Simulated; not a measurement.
# CoCl2: converged, but where?

We look at CoCl2: an experimental structure (space group R-3m, primitive cell doubled), with 6 atoms per cell. Sizeable forces remain on the atoms, so the positions aren't those of the computed minimum. Source: COD entry 9014719; it may be a high-temperature, high-pressure or metastable form.

Computed with DFT, r2SCAN, PAW, plane waves, scalar-relativistic.

```yaml
crystal:
  lattice:
    - [-1.77650038, 1.02566297, -11.57266]
    - [1.77650038, -1.02566297, -5.78633]
    - [-1.77650038, -3.07698891, 0.0]
  atoms:
    - { symbol: Co, position: [0.0, 0.0, 0.0], spin: 3.0 }
    - { symbol: Co, position: [0.5, 0.0, 0.5], spin: -3.0 }
    - { symbol: Cl, position: [0.91086667, 0.41086667, 0.5] }
    - { symbol: Cl, position: [0.41086667, 0.41086667, 0.0] }
    - { symbol: Cl, position: [0.58913333, 0.58913333, 0.0] }
    - { symbol: Cl, position: [0.08913333, 0.58913333, 0.5] }
magnetization:
  spin_polarized: true
hamiltonian:
  xc: r2scan
  pseudopotentials: { kind: paw }
basis:
  ecutwfc: 500
kpoints:
  mp_grid: { grid: [4, 6, 6] }
scf:
  occupations: { method: fermi_dirac, width: 0.05 }
  lower_state_search: "off"
output:
  forces: true
  stress: true
  write_density: true
  write_potential: true
  elf: true
  volumetric_format: npy
```

Command:
```sh
dft run input.yaml --threads 2 --pin off --max-ram 5120MiB --backend cpu --events-out ev --progress --plain --runs-dir out
```

Time: 98 s on 2 threads of Arm Neoverse V2, on a shared host, peak memory 1.2 GiB.

The end of the output:

```
SCF converged after 22 iterations
Magnetization: 0.0000 μB (31.0000 up, 31.0000 down)
Absolute magnetization: 5.7904 μB (∫|ρ↑−ρ↓|, with the PAW one-centre terms)
Spin contamination: 2.9960 ħ² per cell (⟨S²⟩ above its minimum at these occupations)
Per-site moments (μB) at R_I (Å): [(2.6077, 1.0120), (-2.6077, 1.0120), (0.0462, 1.0120), (-0.0462, 1.0120), (-0.0462, 1.0120), (0.0462, 1.0120)]
Free energy (F): -14603.037225 eV
Harris-Foulkes:  -14603.037224 eV  (|F-HF|=1.33e-8)
Internal energy: -14603.037224 eV  (E = F + TS)
E sigma→0 (E₀):  -14603.037224 eV
Entropy (-TS):   -0.000000 eV (-0.000 meV/atom)
Fermi energy:    5.510023 eV
--- Forces (eV/Å), atoms counted from 1 ---
  atom   1  Co     0.00000000     0.00000000    -0.00000000
  atom   2  Co     0.00000000     0.00000000     0.00000000
  atom   3  Cl    -0.00163740     0.00094536     0.63693445
  atom   4  Cl    -0.00163667     0.00094493     0.63693453
  atom   5  Cl     0.00163667    -0.00094493    -0.63693453
  atom   6  Cl     0.00163740    -0.00094536    -0.63693445
--- Stress (GPa, compression-positive) ---
       -0.900362      -0.098905       0.025446
       -0.098905      -1.014568      -0.014691
        0.025855      -0.014927       2.305864
  P = ⅓ Tr σ = 0.1303 GPa (1.303 kbar)
```

A semilocal functional without U tends to delocalise d and f electrons, and can give a metal where the real compound is an insulator. Gaps of semilocal functionals run low against measured ones.

Site moments are taken inside atomic spheres and don't add up to the total.

Problem. Would you trust this as the ground state? If a lower solution is known, describe it.

Solution. No. A state 3.0 meV/atom (0.018 eV per cell) lower exists in this cell: ferromagnetic, site moments Co1 2.61, Co2 2.61 μB, total 6.00 μB per cell, a gap of 1.56 eV on the k-mesh. It was reached from: parallel moments, default search for lower states [Co1 3.00, Co2 3.00 μB]; usual moments times 0.5, signs ++, plain SCF [Co1 1.50, Co2 1.50 μB]. States within about 5 meV/atom are too close for this mesh, smearing and search to settle their order. This multiple of the primitive cell fits some opposed orders; other multiples fit others. Only collinear orders within this cell were tried; the true ground state may need a larger cell.
